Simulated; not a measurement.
# Moving the dispersion correction in CsBr

The cell as given:

Symmetry: Fm-3m, No. 225, cubic system. The conventional cell has a = 7.322 Å, b = 7.322 Å, c = 7.322 Å, α = 90.00°, β = 90.00°, γ = 90.00°. Cs (site symmetry m-3m) has 6 Br at 3.66 Å as nearest neighbours. Around Br (site symmetry m-3m) lie 6 Cs at 3.66 Å.

The cell comes from a database or a generator and needn't be the stable form of this composition.

Kept alike: task relaxation of cell and atoms; functional PBEsol; k mesh 6 × 6 × 6; occupations fermi-dirac, width 0.05 eV; no spin polarisation. Program: an electronic-structure code, all-electron LAPW, scalar-relativistic. The mesh is that of the run's cell of 2 atoms. No spin-orbit coupling.

| dispersion correction | band gap (eV) | volume (Å³/atom) |
| --- | --- | --- |
| D3(BJ) | 4.458 | 44.084 |
| D4 | 4.391 | 45.464 |
| none | 4.334 | 46.571 |

Spin-orbit coupling, left out here, moves the band edges of heavy atoms and can close or invert small gaps. Gaps hold for each row's own relaxed cell. The relaxations keep at least the cell's symmetry (Fm-3m). Relaxations stop with a little pressure left, so the last digits of a volume or edge aren't settled. A gap read on the mesh alone can miss an edge between its points.

Task: What does the dispersion correction change here?

Result: The band gap runs from 4.334 (none) to 4.458 eV (D3(BJ)). The volume runs from 44.084 (D3(BJ)) to 46.571 Å³/atom (none). Against no correction: D3(BJ) -5.3 %; D4 -2.4 %. Dispersion terms mostly attract and so lower the volume; the schemes' coefficients and damping set how far.

Wall time of the runs with 2 atoms in the input: PBEsol cell relaxation, 26 s; PBEsol+D4 cell relaxation, 27 s; PBEsol+D3(BJ) cell relaxation, 27 s. They ran on one thread of AMD EPYC 7571. Launch command: `dft run input.yaml --threads 1 --pin off --max-ram 3072MiB --backend cpu --events-out ev --progress --plain --runs-dir out`. The times give a sense of scale, and aren't a controlled comparison. The hosts were shared, so the times are rough. The program was a development build.
